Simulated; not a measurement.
Yb, fcc: geometry optimisation

Method: DFT, BLYP, plane waves (420 eV) with PAW, scalar-relativistic. (PAW data from PBE, frozen cores regenerated.)

k-point mesh 10×10×10, Fermi-Dirac smearing 0.1 eV, no spin polarisation. Cell and atoms relax.

Starting structure:

```cif
data_structure
_symmetry_space_group_name_H-M 'P 1'
_symmetry_Int_Tables_number 1
_cell_length_a 3.8793
_cell_length_b 3.8793
_cell_length_c 3.8793
_cell_angle_alpha 60.000
_cell_angle_beta 60.000
_cell_angle_gamma 60.000
_cell_volume 41.28
loop_
_atom_site_label
_atom_site_type_symbol
_atom_site_fract_x
_atom_site_fract_y
_atom_site_fract_z
_atom_site_occupancy
Yb1 Yb 0.00000 0.00000 0.00000 1
```

Task: What cell does the relaxation end in?

Result: Fm-3m with a = 5.304 Å; 37.31 Å³ per atom against 41.28 at the start (-9.6 %).

Task: How much energy does the relaxation gain?

Result: 18.3 meV per atom.

The BLYP relaxation behind this needed 19 s of wall time on one thread (processor not recorded). The program was a development build.
